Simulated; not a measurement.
**Sn: the effect of functional**

Sn:

```
Sn
1.0
    -1.72654    1.77555    2.33834
     1.72654   -1.77555    2.33834
     1.72654    1.77555   -2.33834
Sn
1
Direct
  0.00000 0.00000 0.00000
```

This isn't the form of Sn at room conditions, which is tetragonal (white tin).

Alike in all runs:

| Quantity | Value |
| --- | --- |
| Program | unnamed code |
| Task | band structure |
| Potentials or basis | all-electron LAPW, scalar-relativistic |
| Cutoff | 155 eV (chosen from the basis error) |
| Basis error allowed | 0.001 eV/atom |
| k mesh | 11 × 11 × 11 |
| Occupations | fermi-dirac, width 0.05 eV |
| Spin | no spin polarisation |

```csv
functional,pressure (GPa)
PBEsol,-3.6
LDA,?
r2SCAN,-2.2
```

What does the run with functional LDA give?

Pressure -4.8 GPa.

Wall time of the runs: PBEsol band structure, 14 s; LDA band structure, 14 s; r2SCAN band structure, 17 s. They ran on one thread of Arm Neoverse V2. Each time covers all that its run computed. The hosts were shared, and the program was a development build.
